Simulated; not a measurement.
A 3-atom cell of PbI2 started from a crystallographic database, relaxed with r2SCAN+rVV10, was run in a plane-wave code under altered settings. All numbers are computed, without spin polarisation but where a row says otherwise.

```
Pb I
1.0
     2.28194    1.31748    7.07857
    -2.28194    1.31748    7.07857
     0.00000   -2.63496    7.07857
Pb I
1 2
Direct
  0.00000 0.00000 0.00000
  0.24493 0.24493 0.24493
  0.75507 0.75507 0.75507
```

The base run's other keys:
```yaml
kpoints:
  mp_grid: { grid: [4, 4, 4] }
hamiltonian:
  xc: hse06
scf:
  occupations: { method: fixed }
  n_extra_bands: 4
```

It takes 18 iterations with 2519 plane waves at 420 eV and 13 k points, and leaves a mean stress of +0.75 GPa. The gap over this mesh is 2.946 eV.

Outcomes, with energy and stress as changes against the base:
```
                                  setting    outcome  ΔF (meV/atom)  Δ mean stress (GPa)  gap on the mesh (eV)  iterations
PBE hybrid, exx coeff 0.15, omega 0.1 1/Å  converged              –                 +0.2                 2.826          12
   PBE hybrid, exx coeff -0.2, unscreened    refused              –                    –                     –           –
                    hamiltonian.xc: wpbeh  converged              –                 +0.1                 2.861          18
```
A dash marks a value that wasn't obtained or can't be compared. Stress is positive in compression.

- PBE hybrid, exx coeff 0.15, omega 0.1 1/Å. That is 15 % exact exchange, screened with ω = 0.1 1/Å, against HSE06's 25 % screened at 0.208 1/Å. The mean stress moves by +0.2 GPa and the gap on the mesh by -0.120 eV (to 2.826). Totals of different functionals aren't comparable. The program warns that on this mesh the truncation of the exchange isn't bounded, so part of the change can be an error of the mesh.
- PBE hybrid, exx coeff -0.2, unscreened. The input is refused before any iteration. Error: invalid value for `hamiltonian.xc.exx.coeff`: must be finite and in (0, 1]; got -0.2
- hamiltonian.xc: wpbeh. The mean stress moves by +0.1 GPa and the gap on the mesh by -0.085 eV (to 2.861). It's another functional on the same cell, so totals aren't comparable.

Spin-orbit coupling is left out; in compounds of Pb, Bi, Tl or Hg it can lower a gap by up to about 1 eV, split its edges or invert the bands.

The stress of a hybrid is loosely converged in these runs.
